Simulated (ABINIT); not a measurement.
Crystal: SiO2.

```
Si O
1.0
     5.06052    0.00000    0.00000
    -2.53026    4.38254    0.00000
     0.00000    0.00000    5.54135
Si O
3 6
Cartesian
  2.5303 0.0000 0.0000
  1.2651 2.1913 3.6942
  -1.2651 2.1913 1.8471
  -0.9468 3.4683 0.9236
  0.0000 1.8284 2.7707
  1.5835 0.9142 4.6178
  3.4770 0.9142 0.9236
  2.5303 2.5541 2.7707
  0.9468 3.4683 4.6178
```

The cell comes from a database or a generator and needn't be the stable form of this composition.

* Program: ABINIT 10.8.3 (patched build)
* Task: single point
* Functional: PBE
* Potentials or basis: JTH PAW PBE v2.0
* Cutoff: 626 eV
* k mesh: 6 × 6 × 5
* Occupations: fermi-dirac, width 0.05 eV
* Spin: no spin polarisation

On this cell: pressure 3.1 GPa; largest force 0.140 eV/Å; band gap on the k mesh 5.70 eV, indirect (least direct gap 5.89 eV).

The same run follows on a disturbed copy (atoms moved at random, drawn with an rms of 0.05 Å):

```
Si O
1.0
     5.06052    0.00000    0.00000
    -2.53026    4.38254    0.00000
     0.00000    0.00000    5.54135
Si O
3 6
Direct
  0.50288 0.99675 0.99721
  0.50824 0.50280 0.66394
  0.00324 0.50177 0.33642
  0.20755 0.77955 0.17453
  0.20682 0.41507 0.50556
  0.41730 0.21100 0.82770
  0.80260 0.21799 0.15824
  0.77796 0.59101 0.49798
  0.58761 0.79657 0.82894
```

Problem. What changes?

Solution. The energy moves by +45.9 meV/atom; pressure 4.0 GPa; largest force 5.343 eV/Å; band gap on the k mesh 5.62 eV, indirect (least direct gap 5.83 eV).

Forces on the atoms (eV/Å):
```
Si  -1.065  0.756  0.723
Si  -3.050 -0.573  1.723
Si  -1.193 -1.365  1.405
O    1.155  3.027 -2.127
O   -0.627 -0.108 -0.014
O    0.690 -1.311  1.215
O   -0.523 -0.647  0.076
O    4.386  0.428 -3.020
O    0.226 -0.206  0.019
```

Stress tensor (GPa, compression positive):
```
 2.86  1.58 -2.72
 1.58  4.76 -2.21
-2.72 -2.21  4.37
```

Caveats: an odd mesh through Γ misses points on the zone boundary, where band edges often lie; the atomic spheres overlap.

Cost: of two timed runs behind this (PBE single point; inputs of 9 atoms), the shorter took 52 s of wall time and the longer 2.9 min, on 4 MPI ranks of Arm Neoverse V2. Launch command: `mpirun --bind-to none -np 4 abinit run.abi > log 2>&1`. The hosts were shared, so the times are rough.
